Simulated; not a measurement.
NbPd2:

```
CELL_PARAMETERS angstrom
-1.41761 1.97229 4.22047
1.41761 -1.97229 4.22047
1.41761 1.97229 -4.22047
ATOMIC_POSITIONS crystal
Pd 0.33342 0.33342 0.00000
Pd 0.66658 0.66658 0.00000
Nb 0.00000 0.00000 0.00000
```

The cell comes from a database or a generator and needn't be the stable form of this composition.

A run of the program on this cell left the log below. Logs are shortened: lines on timing, memory, paths and dates and some standing lists are left out, and cuts for length are marked.

```text
Warning: RAYON_NUM_THREADS=2 ignored (pool sized by the plan → 2); use --threads N
basis.fft_grid_basis auto: the FFT boxes are laid along the combinations [[1, 0, 1], [0, 1, 1], [0, 0, 1]] of the cell's own vectors, 3.945, 2.835 and 4.869 Å long. The dense box has 27×20×36 points. Along the cell's own vectors, as sized, it would have 36×36×36, 2.40 times as many. Of the 8 symmetry operations that the crystal satisfies within crystal.symmetry.tolerance (time reversal apart; of a slab, those that keep its plane) the dense box along the cell's own vectors carries 8, and the one as laid loses 6 of those. basis.fft_grid_basis: typed keeps the cell's own vectors: state it where this run's energies or levels are differenced outside the engine with another run's, or held beside a run that keeps those vectors.
Engine: dft, x86_64-unknown-linux-gnu
Pseudopotentials: kind: paw
Pseudopotential: Pd, paw, valence charge 18, recommended cutoff 420 eV (normal), Pd.paw
Pseudopotential: Nb, paw, valence charge 13, recommended cutoff 420 eV (normal), Nb.paw
Functional definition: PBEsol
  exchange = pbesol_x
  correlation = pbesol_c
Crystal: 3 atoms, lattice volume = 47.201 Å³
Basis set: ecut = 420 eV, 941 PW (Γ), FFT grids on a1+a3, a2+a3, a3, exchange–correlation on 54×40×72 points (8 copies of the dense FFT grid, shifted against one another)
Bands: 30, of which v1, the nominal top of the filled ones, is band 25 counted from 1 (24 counted from 0)
Symmetry: 8 space group operations
Space group: Immm (ITA 71), of the structure as read, at distance tolerance 3.6e-5 Å
k-points: 216 of 1331
Non-local potential: Pd, projectors of the file, l = 0: 2, l = 1: 2, l = 2: 2, l = 3: 1
Non-local potential: Nb, projectors of the file, l = 0: 3, l = 1: 2, l = 2: 2, l = 3: 1
PAW form: soft (Blöchl's): semilocal exchange-correlation on the pseudo side does not see the compensation charge
PAW frozen core: Pd, regenerated for the run's functional, and the local potential with it (the file was generated under x = pbe(κ = 0.804, μ = 0.2195149727645171), c = pbe(β = 0.06672455060314922))
PAW frozen core: Nb, regenerated for the run's functional, and the local potential with it (the file was generated under x = pbe(κ = 0.804, μ = 0.2195149727645171), c = pbe(β = 0.06672455060314922))
PAW one-centre angular grid: Pd, 590 points (default); XC on 64 Gauss nodes
PAW one-centre angular grid: Nb, 590 points (default); XC on 64 Gauss nodes
[... 110 lines left out ...]
  E_aug_tail   = 0.000426  (compensation charges beyond the density's cutoff)
  E_ewald      = -6870.766818
  E_core_change = 0.793757  (= ΣΔE_core)
  E_smearing   = -0.015848  (= −TS)
  E_closure    = -0.000000  (closes the sum)
  Σ components = -18310.085618   (vs F -18310.085618, Δ=0.00e0)
--- Forces (eV/Å), atoms counted from 1 ---
  atom   1  Pd     0.00000000     0.00000000     0.00006597
  atom   2  Pd     0.00000000     0.00000000    -0.00006597
  atom   3  Nb     0.00000000     0.00000000     0.00000000
  max |Σ_I F_I| component: 1.36e-20 eV/Å
--- Stress (GPa, compression-positive) ---
       10.025151       0.000000       0.000000
        0.000000      10.028325       0.000000
        0.000000       0.000000      10.024917
  P = ⅓ Tr σ = 10.0261 GPa (100.261 kbar)
--- Band table (eV; the first three rows and the last of 216) ---
  k-point 0: bands = ["-63.4362", "-63.3879", "-33.5516", "-29.3036", "-29.2820", "-29.1139", "-29.0902", "-29.0228", "-28.9509", "-9.7288", "-9.6531", "-8.9579", "13.6389", "16.1185", "16.8043", "17.1632", "17.2966", "17.6953", "18.0487", "18.0652", "19.1727", "19.2816", "19.3179", "20.0568", "20.4145", "21.1370", "23.9332", "24.8560", "26.9099", "29.8332"]
  k-point 1: bands = ["-63.4332", "-63.3880", "-33.5396", "-29.2972", "-29.2824", "-29.1158", "-29.0943", "-29.0312", "-28.9703", "-9.7158", "-9.6458", "-9.0651", "13.9638", "16.2735", "16.9512", "17.1166", "17.1374", "17.7067", "17.8381", "18.1106", "19.0532", "19.0613", "19.4962", "19.6974", "21.2182", "21.2436", "23.5587", "24.6367", "27.5105", "29.8093"]
  k-point 2: bands = ["-63.4252", "-63.3882", "-33.5067", "-29.2815", "-29.2797", "-29.1258", "-29.1137", "-29.0453", "-29.0199", "-9.6819", "-9.6248", "-9.3448", "14.7915", "16.6289", "16.7194", "16.9040", "17.1863", "17.7548", "17.7935", "18.0599", "18.6160", "19.0557", "19.5177", "20.3706", "21.6343", "21.6840", "22.9472", "23.9899", "28.5196", "29.5594"]
  k-point 215: bands = ["-63.4241", "-63.3971", "-33.5464", "-29.3114", "-29.1956", "-29.1655", "-29.1026", "-29.0466", "-28.9583", "-9.7342", "-9.6365", "-9.0630", "15.2904", "15.7339", "15.8831", "16.4029", "16.8849", "17.5035", "18.0310", "18.6908", "18.8514", "19.5176", "19.6714", "20.4026", "20.6140", "23.3677", "23.6596", "24.0309", "24.3423", "26.4891"]
--- Relaxed structure (6 steps of the walk, 5 accepted, 1 SCFs on fresh bases) ---
  F+E_penalty+E_count = -18310.08561819 eV   max|allowed force component| = 6.597e-5 eV/Å   (the final SCF, on the basis selected at the relaxed cell)
  cell:  # Å, volume = 43.9204 Å³
    - [-1.377415227451622, 1.9381917085657425, 4.112866297290231]
    - [1.377415227451622, -1.9381917085657425, 4.112866297290231]
    - [1.377415227451622, 1.9381917085657425, -4.112866297290231]
  atoms:
    - { symbol: Pd, position: [0.33329434263042035, 0.33329434263042035, 3.5379460654373785e-37] }
    - { symbol: Pd, position: [0.6667056573695795, 0.6667056573695795, -7.075892130874759e-37] }
    - { symbol: Nb, position: [1.712610624369288e-20, 1.712610624369288e-20, 3.5379460654373785e-37] }
```

Problem. What input gives this log?

Solution. Relaxation of cell and atoms with PBEsol, no spin polarisation. The files as run (others can give the same):

input.yaml
```yaml
crystal:
  lattice:
    - [-1.417614195, 1.972290155, 4.22046575]
    - [1.417614195, -1.972290155, 4.22046575]
    - [1.417614195, 1.972290155, -4.22046575]
  atoms:
    - { symbol: Pd, position: [0.33342373, 0.33342373, 0.0] }
    - { symbol: Pd, position: [0.66657627, 0.66657627, 0.0] }
    - { symbol: Nb, position: [0.0, 0.0, 0.0] }
hamiltonian:
  xc: pbesol
  pseudopotentials: { kind: paw }
kpoints:
  mp_grid: { grid: [11, 11, 11] }
scf:
  occupations: { method: fermi_dirac, width: 0.05 }
output:
  forces: true
  stress: true
  eigenvalues: true
relax:
  f_tol: 0.01
  max_steps: 40
  cell: { stress_tol: 0.05, p_target: 10.0 }
```

Potentials or basis: built-in PAW.
Run with:
```sh
$ dft run input.yaml --threads 2 --pin off --max-ram 5632MiB --backend cpu --events-out ev --progress --plain --runs-dir out
```

Caveat: the plane-wave basis is chosen anew once the cell has moved, so the energies of steps on either side of that aren't comparable; the PAW data sets come from PBE, with cores solved anew for the run's functional, which leaves a small shift of forces and pressure.

The PBEsol cell relaxation behind this (3 atoms in its input) took 45 s (wall time) on 2 threads of Intel Xeon Platinum 8259CL (Skylake/Cascade Lake), with a peak memory of 0.59 GiB. The host was shared, so the time is rough. The program was a development build.
